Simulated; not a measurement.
## NaH2N, one structure, two calculations

Cell: a COD entry whose atoms were relaxed with PBE, the cell held.

Space group Fddd:1 (No. 70); a = 8.0610, b = 8.9490, c = 10.4560 Å.

| site | Wyckoff | site symmetry | x | y | z |
| --- | --- | --- | --- | --- | --- |
| Na | 16g | ..2 | 0.5000 | 0.5000 | 0.8562 |
| H | 32h | 1 | 0.3190 | 0.4596 | 0.5679 |
| N | 16e | 2.. | 0.2379 | 0.5000 | 0.5000 |

One atom of each set is listed; the run and its k-mesh use a cell of 16 atoms with edges of 6.88, 6.60, 6.02 Å.

First run. Method: Kohn–Sham DFT, PBE, plane waves and PAW, scalar-relativistic, 420 eV cutoff, Γ-centred 6×6×6 k-points, Fermi–Dirac smearing 0.02 eV.

```json
{"site": "Na", "V_zz (10²¹ V/m²)": "-0.99", "η": "0.48"}
{"site": "H", "V_zz (10²¹ V/m²)": "3.68", "η": "0.11"}
{"site": "N", "V_zz (10²¹ V/m²)": "-7.15", "η": "0.83"}
```

Second run. The same atoms and settings, except that the functional is r2SCAN and the cutoff is 500 eV.

Question: Given the first result, estimate the second.

Answer: 

```tsv
site	V_zz	η	change of V_zz
Na	-1.02	0.51	-0.03
H	3.66	0.11	-0.02
N	-7.56	0.81	-0.41
```

The largest change of V_zz is on N, from -7.15 to -7.56. In per cent, |V_zz| changes by +3 on Na, -1 on H, +6 on N (all sites that start above 0.5).

The entry's hydrogen positions were far off; the other atoms hardly move on relaxation.
For the second run: The largest force is 0.3 eV/Å, so the atoms aren't at the calculated equilibrium and relaxing them would move these values.

Timing: of two timed runs behind this (inputs of 16 atoms), the shorter took 51 s of wall time and the longer 64 s, on one thread of Arm Neoverse V2. Launch command: `dft run input.yaml --threads 1 --pin off --max-ram 2560MiB --backend cpu --events-out ev --progress --plain --runs-dir out`. The hosts were shared with other jobs. The program was a development build.
